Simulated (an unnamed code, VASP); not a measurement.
# Ir in VASP and in the unnamed code

Contents of INCAR:

```
ALGO = Fast ; EDIFF = 1E-7
ENCUT = 520 ; GGA = PE
ISIF = 2 ; ISMEAR = 0
LASPH = T ; LCHARG = F
LREAL = F ; LWAVE = F
NBANDS = 16 ; NELM = 100
PREC = Accurate ; SIGMA = 0.1
```

KPOINTS

```
k-points
0
Gamma
  18 18 14
```

The input POSCAR:

```
Ir
1.0
    1.9353263100      1.9353263100      0.0000000000
   -1.9353263100      1.9353263100      0.0000000000
    0.0000000000      0.0000000000      3.8706526200
Ir
2
Direct
    0.0000000000      0.0000000000      0.0000000000
    0.5000000000      0.5000000000      0.5000000000
```

Input for the unnamed code:

```yaml
crystal:
  lattice:
    - [1.93532631, 1.93532631, 0.0]
    - [-1.93532631, 1.93532631, 0.0]
    - [0.0, 0.0, 3.87065262]
  atoms:
    - { symbol: Ir, position: [0.0, 0.0, 0.0] }
    - { symbol: Ir, position: [0.5, 0.5, 0.5] }
basis:
  ecutwfc: 420
kpoints:
  mp_grid: { grid: [18, 18, 14] }
hamiltonian:
  xc: pbe
scf:
  occupations: { method: gaussian, width: 0.1 }
output:
  forces: true
  stress: true
  eigenvalues: true
```

Alike in both runs: task single point; functional PBE; k mesh 18 × 18 × 14; occupations gaussian, width 0.1 eV; no spin polarisation.

|  | VASP | unnamed code |
| --- | --- | --- |
| version | VASP 6.6.1 | unnamed code |
| potentials or method | VASP PAW PBE potentials, release 64 (Ir) | scalar-relativistic, plane waves, PAW |
| plane-wave cutoff (eV) | 520 | 420 |
| valence electrons in the cell | 18 | 34 |

|  | VASP | unnamed code | unnamed code less VASP |
| --- | --- | --- | --- |
| gap on the k mesh at the Fermi level (eV) | none | none | - |
| pressure (GPa) | 0.5 | 0.0 | -0.50 |

A gap of «none» marks a metal or a gap that the smearing closes. The two sets of potentials don't hold the same shells in valence.

Caveats: the run breaks the cell's symmetry a little (VASP). Spin-orbit coupling is left out, which matters for the levels of Ir.

How long it took:

- unnamed code: 8.9 s of wall time on 1 thread of an Arm Neoverse V2, started by `dft run input.yaml --threads 1 --pin off --max-ram 2560MiB --backend cpu --events-out ev --progress --plain --runs-dir out`.

Each time is that of a single run on a host shared with other jobs, which can slow it. A time includes anything else that the run computed. The unnamed code was a development build.
